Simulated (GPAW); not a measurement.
TiNi:

```xyz
2
Lattice="2.9881 0.0000 0.0000 0.0000 2.9881 0.0000 0.0000 0.0000 2.9881" Properties=species:S:1:pos:R:3 pbc="T T T"
Ni    0.0000    0.0000    0.0000
Ti    1.4940    1.4940    1.4940
```

The cell comes from a database or a generator and needn't be the stable form of this composition.

```yaml
Program: GPAW 26.7.0
Task: relaxation of cell and atoms
Functional: PBEsol
Dispersion: D4
Potentials_or_basis: PAW data sets generated in the run's folder for this functional
Cutoff: 600 eV
Basis: pw
k_mesh: 9 × 9 × 9
Occupations: fermi-dirac, width 0.05 eV
Spin: collinear spin, ferromagnetic start
Starting_moments: "[1.0, 1.0] μB"
```

At the start: pressure -4.5 GPa; volume 13.34 Å³/atom.

Problem. Where does the relaxation end?

Solution. Over 4 steps the energy falls by 3.8 meV/atom and the volume is 12.97 Å³/atom (-2.8 %); space group Pm-3m (No. 221, to 0.05 Å); moment 0.00 μB per cell.

Step by step:
| step | energy change (eV) | largest force (eV/Å) | pressure (GPa) | volume (Å³) |
| --- | --- | --- | --- | --- |
| 1 | 0.0000 | 0.0000 | -4.55 | 26.68 |
| 2 | -0.0035 | 0.0000 | -3.61 | 26.53 |
| 3 | -0.0072 | 0.0000 | -1.87 | 26.26 |
| 4 | -0.0077 | 0.0000 | 0.37 | 25.93 |

Final structure:
```xyz
2
Lattice="2.9600 0.0000 0.0000 0.0000 2.9600 0.0000 0.0000 0.0000 2.9600" Properties=species:S:1:pos:R:3 pbc="T T T"
Ni    0.0000    0.0000    0.0000
Ti    1.4800    1.4800    1.4800
```

Caveat: each step starts from the last one's moments, so a moment once lost doesn't come back; the stock nickel data set gives pressures a few GPa off other programs; the real-space grid changes only in steps as the cell moves; pairwise dispersion overbinds metals, which lowers pressure and volume.

The PBEsol+D4 cell relaxation behind this (2 atoms in its input) took 3.1 min of wall time on one thread of Arm Neoverse V1. The host was shared with other jobs, which can slow a run.
